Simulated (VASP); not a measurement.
# NbH2 (Fm-3m) in VASP: further runs

Runs on NbH2. Level: PBE. Tasks: single point.

Everything below comes from runs of VASP 6.6.1. Logs are shortened: lines on timing, memory, paths and dates and some standing lists are left out, and cuts for length are marked.

## Step 1: Starting point

Symmetry: Fm-3m, No. 225, cubic system. Conventional cell: a = 4.563 Å, b = 4.563 Å, c = 4.563 Å, α = 90.00°, β = 90.00°, γ = 90.00°. Around Nb (site symmetry m-3m) lie 8 H at 1.98 Å. H (site symmetry -43m) has 4 Nb at 1.98 Å as nearest neighbours.

## Step 2: Single point, PBE

File INCAR:

```
SYSTEM = NbH2
PREC     = Accurate       ! precision mode
ENCUT    = 400            ! plane-wave cutoff, eV
EDIFF    = 1E-6           ! SCF threshold, eV
ISMEAR   = 1              ! smearing method
SIGMA    = 0.15           ! smearing width, eV
LREAL    = .FALSE.        ! projectors in reciprocal space
LASPH    = .TRUE.         ! aspherical terms in the spheres
NELM     = 100            ! most SCF steps
ALGO     = Normal         ! electronic algorithm
ISIF     = 2              ! what is computed and relaxed
LWAVE    = .FALSE.        ! write WAVECAR
LCHARG   = .FALSE.        ! write CHGCAR
GGA      = PE             ! functional
ADDGRID  = .FALSE.
```

File KPOINTS:

```
Automatic mesh
0
G
  9 9 9
  0 0 0
```

File POSCAR:

```
NbH2
1.0
    0.0000000000      2.2815000000      2.2815000000
    2.2815000000      0.0000000000      2.2815000000
    2.2815000000      2.2815000000      0.0000000000
Nb H
1 2
Direct
    0.0000000000      0.0000000000      0.0000000000
    0.7500000000      0.7500000000      0.7500000000
    0.2500000000      0.2500000000      0.2500000000
```

Potentials or basis: VASP PAW PBE potentials, release 64 (Nb_sv, H).

Launch:

```bash
cat potpaw_PBE.64/Nb_sv/POTCAR potpaw_PBE.64/H/POTCAR > POTCAR
mpirun -np 1 vasp_std > vasp.out
```

OUTCAR:

```text
SYSTEM = NbH2
   PREC = Accurate
   ENCUT = 400
   EDIFF = 1E-6
   ISMEAR = 1
   LREAL = .FALSE.
   LASPH = .TRUE.
   NELM = 100
   ISIF = 2
   GGA = PE

 Found     35 irreducible k-points:

 Following reciprocal coordinates:
            Coordinates               Weight
  0.000000  0.000000  0.000000      1.000000
  0.111111  0.000000  0.000000      8.000000
  0.222222  0.000000  0.000000      8.000000
  0.333333  0.000000  0.000000      8.000000
  0.444444  0.000000  0.000000      8.000000
  0.111111  0.111111  0.000000      6.000000
   k-points           NKPTS =     35   k-points in BZ     NKDIM =     35   number of bands    NBANDS=     11
   number of dos      NEDOS =    301   number of ions     NIONS =      3
   total plane-waves  NPLWV =  13824
   dimension x,y,z NGX =    24 NGY =   24 NGZ =   24
   dimension x,y,z NGXF=    48 NGYF=   48 NGZF=   48
   ions per type =               1   2
   NGX,Y,Z   is equivalent  to a cutoff of  12.37, 12.37, 12.37 a.u.
   NGXF,Y,Z  is equivalent  to a cutoff of  24.73, 24.73, 24.73 a.u.
 SYSTEM =  NbH2
   PREC   = accura    normal or accurate (medium, high low for compatibility)
   ISTART =      0    job   : 0-new  1-cont  2-samecut
   ICHARG =      2    charge: 1-file 2-atom 10-const
   ISPIN  =      1    spin polarized calculation?
   LNONCOLLINEAR =      F non collinear calculations
   LSORBIT =      F    spin-orbit coupling
   LASPH  =      T    aspherical Exc in radial PAW
   ENCUT  =  400.0 eV  29.40 Ry    5.42 a.u.   5.26  5.26  5.26*2*pi/ulx,y,z
   NELM   =    100;   NELMIN=  2; NELMDL= -5     # of ELM steps
   EDIFF  = 0.1E-05   stopping-criterion for ELM
   LREAL  =      F    real-space projection
[... 7 lines left out ...]
   TEBEG  =    0.0;   TEEND  =   0.0 temperature during run
   PSTRESS=    0.0 pullay stress
   NELECT =      15.0000    total number of electrons
   NUPDOWN=      -1.0000    fix difference up-down
   EMIN   =  10.00;   EMAX   =-10.00  energy-range for DOS
   EFERMI =   0.00;   METHOD = LEGACY
   ISMEAR =     1;   SIGMA  =   0.15  broadening in eV -4-tet -1-fermi 0-gaus
   EFERMI_NEDOS =   21; number of points for ismear=-14 and -15
   IALGO  =     38    algorithm
   IMIX   =      4    mixing-type and parameters
     AMIX     =   0.40;   BMIX     =  1.00
     AMIX_MAG =   1.60;   BMIX_MAG =  1.00
  volume/ion in A,a.u.               =       7.92        53.43
  Fermi-wavevector in a.u.,A,eV,Ry     =   1.404564  2.654241 26.841563  1.972799
  Thomas-Fermi vector in A             =   2.527113
   LORBIT       =      0    0 simple, 1 ext, 2 COOP (PROOUT), +10 PAW based schemes
   GGA     = PE    functional components
   LHFCALC =     F    Hartree Fock is set to
   AEXX    =    0.0000 exact exchange contribution
   IVDW    =     0    specifies the selected vdW correction
   LEPSILON=     F    determine dielectric tensor
   LRPA    =     F    only Hartree local field effects (RPA)
 non-spin polarized calculation
 Methfessel and Paxton  Order N= 1 SIGMA  =   0.15
  energy-cutoff  :      400.00
  volume of cell :       23.75
 maximum number of plane-waves:       444
 NGX is ok and might be reduce to    24
   NGX = 11   NGY = 11   NGZ = 11

 number of electron      15.0000000 magnetization

 Free energy of the ion-electron system (eV)
  ---------------------------------------------------
  ext. energy  EPLUGINS =         0.00000000
  ---------------------------------------------------
  free energy    TOTEN  =       -17.70931881 eV

  energy without entropy =      -17.71041368  energy(sigma->0) =      -17.70968377

 E-fermi :   9.9211     XC(G=0): -12.0204

 val. band max:        9.8660506760   @ k =  -0.4444   0.2222   0.0000
 cond. band min:      10.0356325537   @ k =   0.4444   0.2222   0.0000
 fundamental gap:      0.1695818778
 Fermi energy:         9.9210981627

 k-point     1 :       0.0000    0.0000    0.0000
  band No.  band energies     occupation
      1     -45.4611      2.00000
      2     -21.2355      2.00000
      3     -21.2355      2.00000
      4     -21.2355      2.00000
      5      -0.7154      2.00000
      6       8.6329      2.00000
      7       8.6329      2.00000
      8       8.6329      2.00000
      9       8.7500      2.00000
     10      11.2275     -0.00000
     11      11.2275     -0.00000

 k-point     2 :       0.1111    0.0000    0.0000
  band No.  band energies     occupation
      1     -45.4514      2.00000
      2     -21.3192      2.00000
      3     -21.2458      2.00000
      4     -21.2458      2.00000
      5      -0.3900      2.00000
      6       6.6218      2.00000
      7       8.7940      2.00000
      8       8.7940      2.00000
      9      11.1022     -0.00000
     10      11.1022     -0.00000
     11      11.1640     -0.00000

 k-point     3 :       0.2222    0.0000    0.0000
  band No.  band energies     occupation
      1     -45.4265      2.00000
      2     -21.5253      2.00000
      3     -21.2714      2.00000
      4     -21.2714      2.00000
      5       0.4505      2.00000
      6       5.1662      2.00000
      7       9.0470      2.00000
      8       9.0470      2.00000
      9      11.0824     -0.00000
     10      11.0824     -0.00000
     11      13.6163      0.00000

 k-point     4 :       0.3333    0.0000    0.0000
  band No.  band energies     occupation
      1     -45.3980      2.00000
      2     -21.7515      2.00000
      3     -21.3001      2.00000
      4     -21.3001      2.00000
      5       1.2849      2.00000
      6       4.6066      2.00000
      7       8.9747      2.00000
      8       8.9747      2.00000
      9      11.7005     -0.00000
     10      11.7005     -0.00000
     11      14.9169      0.00000

 k-point     5 :       0.4444    0.0000    0.0000
  band No.  band energies     occupation
      1     -45.3792      2.00000
      2     -21.8950      2.00000
      3     -21.3188      2.00000
      4     -21.3188      2.00000
      5       1.5641      2.00000
      6       4.8874      2.00000
      7       8.8032      2.00000
      8       8.8032      2.00000
      9      12.4629     -0.00000
     10      12.4629     -0.00000
     11      15.0319      0.00000

 k-point     6 :       0.1111    0.1111    0.0000
  band No.  band energies     occupation
      1     -45.4481      2.00000
      2     -21.3200      2.00000
      3     -21.2627      2.00000
      4     -21.2627      2.00000
      5      -0.2756      2.00000
      6       6.2744      2.00000
      7       8.9126      2.00000
      8       8.9126      2.00000
      9      10.6608     -0.00000
     10      11.3812     -0.00000
     11      11.5703     -0.00000

 [... further k-points ...]

------------------------ aborting loop because EDIFF is reached ----------------------------------------

  FORCE on cell =-STRESS in cart. coord.  units (eV):
  Direction    XX          YY          ZZ          XY          YZ          ZX
  --------------------------------------------------------------------------------------
  -------------------------------------------------------------------------------------
  Total       -0.2431737     -0.2431737     -0.2431737      0.0000000      0.0000000      0.0000000
  in kB      -16.4034739    -16.4034739    -16.4034739      0.0000000      0.0000000      0.0000000
  external PRESSURE =     -16.4034739 kB  Pullay stress =       0.0000000 kB

 VOLUME and BASIS-vectors are now :
 -----------------------------------------------------------------------------
  energy-cutoff  :      400.00
  volume of cell :       23.75
      direct lattice vectors                 reciprocal lattice vectors
     0.000000000  2.281500000  2.281500000    -0.219154065  0.219154065  0.219154065
     2.281500000  0.000000000  2.281500000     0.219154065 -0.219154065  0.219154065
     2.281500000  2.281500000  0.000000000     0.219154065  0.219154065 -0.219154065

 POSITION                                       TOTAL-FORCE (eV/Angst)
 -----------------------------------------------------------------------------------
      0.00000      0.00000      0.00000         0.000000      0.000000      0.000000
      3.42225      3.42225      3.42225         0.000000     -0.000000     -0.000000
      1.14075      1.14075      1.14075        -0.000000      0.000000      0.000000
 -----------------------------------------------------------------------------------
    total drift:                               -0.000000      0.000000      0.000000

  FREE ENERGIE OF THE ION-ELECTRON SYSTEM (eV)
  ---------------------------------------------------
  free  energy   TOTEN  =       -17.7093188091 eV

  energy  without entropy=      -17.7104136831  energy(sigma->0) =      -17.70968377
```

Run time: 7.2 s. Hardware: 1 thread of Intel Xeon Platinum 8259CL at 2.50GHz (Skylake/Cascade Lake), shared host; peak memory 0.14 GiB.

These settings aren't checked as converged: the numbers below hold their error.

What came out:

* Free energy: -17.7093 eV
* Pressure: -1.6 GPa
* Band gap on the k mesh: none (metal or under the smearing width)

## Step 3: Single point, PBE

INCAR is that of step 2.

KPOINTS is that of step 2.

File POSCAR:

```
NbH2
1.0
    0.0000000000      2.2815000000      2.2815000000
    2.2815000000      0.0000000000      2.2815000000
    2.2815000000      2.2815000000      0.0000000000
Nb H
1 2
Direct
    0.0024570000     -0.0038000000      0.0209360000
    0.7672060000      0.7617910000      0.7088750000
    0.2412590000      0.2701910000      0.2390720000
```

Potentials or basis: VASP PAW PBE potentials, release 64 (Nb_sv, H).

Launch:

```bash
cat potpaw_PBE.64/Nb_sv/POTCAR potpaw_PBE.64/H/POTCAR > POTCAR
mpirun -np 1 vasp_std > vasp.out
```

OUTCAR:

```text
SYSTEM = NbH2
   PREC = Accurate
   ENCUT = 400
   EDIFF = 1E-6
   ISMEAR = 1
   LREAL = .FALSE.
   LASPH = .TRUE.
   NELM = 100
   ISIF = 2
   GGA = PE

 Found    365 irreducible k-points:

 Following reciprocal coordinates:
            Coordinates               Weight
  0.000000  0.000000  0.000000      1.000000
  0.111111  0.000000  0.000000      2.000000
  0.000000  0.111111  0.000000      2.000000
  0.000000  0.000000  0.111111      2.000000
  0.111111  0.111111  0.111111      2.000000
  0.222222  0.000000  0.000000      2.000000
[... 163 lines left out ...]
  FORCE on cell =-STRESS in cart. coord.  units (eV):
  Direction    XX          YY          ZZ          XY          YZ          ZX
  --------------------------------------------------------------------------------------
  -------------------------------------------------------------------------------------
  Total       -0.0134555     -0.0707162      0.0320321      0.3539783     -0.5372450     -0.1727859
  in kB       -0.9076521     -4.7702149      2.1607521     23.8778799    -36.2402823    -11.6554075
  external PRESSURE =      -1.1723716 kB  Pullay stress =       0.0000000 kB

 VOLUME and BASIS-vectors are now :
 -----------------------------------------------------------------------------
  energy-cutoff  :      400.00
  volume of cell :       23.75
      direct lattice vectors                 reciprocal lattice vectors
     0.000000000  2.281500000  2.281500000    -0.219154065  0.219154065  0.219154065
     2.281500000  0.000000000  2.281500000     0.219154065 -0.219154065  0.219154065
     2.281500000  2.281500000  0.000000000     0.219154065  0.219154065 -0.219154065

 POSITION                                       TOTAL-FORCE (eV/Angst)
 -----------------------------------------------------------------------------------
      2.32060      0.05337      2.27844        -0.639995     -1.018400      0.620104
      3.35532      3.36768      3.48841         0.673733      0.628242     -0.552448
      1.16188      1.09588      1.16687        -0.033738      0.390157     -0.067657
 -----------------------------------------------------------------------------------
    total drift:                                0.000020     -0.000019      0.000016

  FREE ENERGIE OF THE ION-ELECTRON SYSTEM (eV)
  ---------------------------------------------------
  free  energy   TOTEN  =       -17.6102822836 eV

  energy  without entropy=      -17.6109932975  energy(sigma->0) =      -17.61051929
```

stdout:

```text
POSCAR found type information on POSCAR NbH
 POSCAR found :  2 types and       3 ions
 scaLAPACK will be used
 LDA part: xc-table for (Slater+PW92), standard interpolation
 POSCAR, INCAR and KPOINTS ok, starting setup
 FFT: planning ... GRIDC
 FFT: planning ... GRID_SOFT
 FFT: planning ... GRID
 WAVECAR not read
 entering main loop
```

Wall time 49 s (1 thread of Intel Xeon Platinum 8259CL at 2.50GHz (Skylake/Cascade Lake), shared host); peak memory 0.19 GiB.

The run converged, but some of its settings lie outside the range that counts as converged, so its numbers aren't taken as properties of the crystal.

Results:

```
Free energy            : -17.6103 eV
Pressure               : -0.1 GPa
Largest force          : 1.353 eV/Å
Band gap on the k mesh : none (metal or under the smearing width)
```
